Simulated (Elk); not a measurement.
**Doping Pt2W through the nuclear charge of Pt**

Fractional nuclear charges stand for the mean of neighbouring elements (the virtual-crystal approximation); no such atom exists.

The cell is held:

```
cell (Å)
  -1.3864 1.9822 4.1533
  1.3864 -1.9822 4.1533
  1.3864 1.9822 -4.1533
atom  nuclear charge  fractional position
  1  78.00  0.6632 0.6632 0.0000
  2  78.00  0.3368 0.3368 0.0000
  3  74.00  0.0000 0.0000 0.0000
```

The cell is Materials Project entry mp-1018129, used as a structure alone.

All numbers are PBE results (scalar-relativistic) from Elk 11.2.3 (with local patches), with a Γ-centred 14×14×14 k mesh, Fermi–Dirac smearing of 0.054 eV, R·Kmax = 7.5, lmax = 8, sphere radii Pt 2.43, W 2.43 bohr, no spin polarisation. Methods: all-electron APW+lo with Dirac cores.

Spin–orbit coupling is left out of the bands (the Dirac cores keep it), which matters for the heavy atoms. Elk's basis wasn't converged run by run.

Atoms 1, 2 change charge, and the electrons follow. A fractional atom takes the basis of the next heavier element. The W 4d5/2 level counts as depth below the Fermi level (valence top where gapped). N(EF) comes from the interpolated density of states, gaps from the mesh and a band path.

```json
{"charges": "77.80 (Ir–Pt)", "gap (eV)": "0.00", "N(EF), interpolated DOS (states/eV/atom)": "0.56", "sphere electrons − Z, atom 1": "-1.666", "interstitial electrons": "5.693", "W 4d5/2 (eV)": "228.66"}
{"charges": "78.00 (Pt)", "gap (eV)": "0.00", "N(EF), interpolated DOS (states/eV/atom)": "0.55", "sphere electrons − Z, atom 1": "-1.644", "interstitial electrons": "5.649", "W 4d5/2 (eV)": "?"}
{"charges": "78.20 (Pt–Au)", "gap (eV)": "0.00", "N(EF), interpolated DOS (states/eV/atom)": "0.49", "sphere electrons − Z, atom 1": "-1.624", "interstitial electrons": "5.605", "W 4d5/2 (eV)": "228.77"}
{"charges": "78.40 (Pt–Au)", "gap (eV)": "0.00", "N(EF), interpolated DOS (states/eV/atom)": "0.45", "sphere electrons − Z, atom 1": "-1.607", "interstitial electrons": "5.560", "W 4d5/2 (eV)": "228.92"}
{"charges": "host + 0.80 e on a uniform background", "gap (eV)": "0.00", "N(EF), interpolated DOS (states/eV/atom)": "0.46", "sphere electrons − Z, atom 1": "-1.467", "interstitial electrons": "5.873", "W 4d5/2 (eV)": "228.90"}
```

(1) Fill in "W 4d5/2 (eV)" for the row "78.00 (Pt)".

(2) One more run of the series gave gap (eV) = 0.00, N(EF), interpolated DOS (states/eV/atom) = 0.56, sphere electrons − Z, atom 1 = -1.655, interstitial electrons = 5.671, W 4d5/2 (eV) = 228.70. Which charges did it have?

(3) Test the rigid-band picture on the row 77.80 (Ir–Pt).

Answers

(1) 228.72.

(2) 77.90 (Ir–Pt). Neighbours weren't tried against these numbers.

(3) It removes 0.40 electrons a cell. With a mean N(EF) of 1.67 states/eV a cell, rigid bands would move the Fermi level by -0.24 eV. The W 4d5/2 level deepens by -0.06 eV. The two needn't agree, since the added charge also shifts the potential at the watched atom.

Run times: 6 timed runs behind this (inputs of 3 atoms) took 7.2 to 8.1 min of wall time each (median 7.5 min), on one thread of Arm Neoverse V1. Launch command: `OMP_NUM_THREADS=1 elk`. The machines were shared, so the times are rough.
